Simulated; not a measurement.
Response of BP to small distortions

```
CELL_PARAMETERS angstrom
0.00000 2.26900 2.26900
2.26900 0.00000 2.26900
2.26900 2.26900 0.00000
ATOMIC_POSITIONS crystal
B 0.00000 0.00000 0.00000
P 0.75000 0.75000 0.75000
```

Atoms are numbered in the order listed.

The cell comes from COD entry 9008835, which wasn't checked; take it as a given geometry.

All numbers below come from DFT, LDA, PAW with the program's default frozen-core files, scalar-relativistic.

Settings: a Γ-centred 12×12×12 k mesh, Fermi–Dirac smearing of 0.08 eV, cutoff 420 eV, no spin polarisation; the PAW files were made with PBE, and the program remakes their frozen cores for this functional.

The unchanged cell is at -5.23 GPa.

Semilocal functionals give too small gaps.

x, y and z are the Cartesian axes of the cell as listed; fractional coordinates follow a strain, and an engineering shear is twice the off-diagonal strain component.

Vzz stands for the principal value of largest size of the field-gradient tensor, whatever its axis.

Question: One change gave: energy change +8.4 meV/atom; stress change (xx, yy, zz, yz, xz, xy) 0.25, 0.25, 0.25, -3.88, -3.88, -3.88 GPa, compression positive; change of the force on P2 (0.114, 0.114, 0.114) eV/Å; Vzz in 10²¹ V/m²: B1 0 → 0.22 (η = 0.00), P2 0 → 0.96 (η = 0.00); gap on the k mesh 1.18 → 1.12 eV. Which change was it?
A. equal xy, yz and zx engineering shear strains of -1 %
B. equal xy, yz and zx engineering shear strains of +1 %
C. equal xy, yz and zx engineering shear strains of -2 %
D. equal xy, yz and zx engineering shear strains of +2 %

Answer: D. For equal xy, yz and zx engineering shear strains of -2 %: energy change +8.9 meV/atom; stress change (xx, yy, zz, yz, xz, xy) 0.26, 0.26, 0.26, 4.15, 4.15, 4.15 GPa, compression positive; change of the force on P2 (-0.159, -0.159, -0.159) eV/Å; Vzz in 10²¹ V/m²: B1 0 → -0.22 (η = 0.00), P2 0 → -1.02 (η = 0.00); gap on the k mesh 1.18 → 1.12 eV. For equal xy, yz and zx engineering shear strains of -1 %: energy change +2.2 meV/atom; stress change (xx, yy, zz, yz, xz, xy) 0.06, 0.06, 0.06, 2.04, 2.04, 2.04 GPa, compression positive; change of the force on B1 (0.074, 0.074, 0.074) eV/Å; Vzz in 10²¹ V/m²: B1 0 → -0.11 (η = 0.00), P2 0 → -0.50 (η = 0.00); gap on the k mesh 1.18 → 1.16 eV. For equal xy, yz and zx engineering shear strains of +1 %: energy change +2.1 meV/atom; stress change (xx, yy, zz, yz, xz, xy) 0.06, 0.06, 0.06, -1.97, -1.97, -1.97 GPa, compression positive; change of the force on B1 (-0.062, -0.062, -0.062) eV/Å; Vzz in 10²¹ V/m²: B1 0 → 0.11 (η = 0.00), P2 0 → 0.49 (η = 0.00); gap on the k mesh 1.18 → 1.16 eV.

Run times: 5 timed runs behind this (inputs of 2 atoms) took 2.4 to 24 s of wall time each (median 2.6 s), on one thread of Arm Neoverse V1 or Intel Xeon 6975P-C (Granite Rapids). Launch command: `dft run input.yaml --threads 1 --pin off --max-ram 3072MiB --backend cpu --events-out ev --progress --plain --runs-dir out`. The hosts were shared, so the times are rough. The program was a development build.
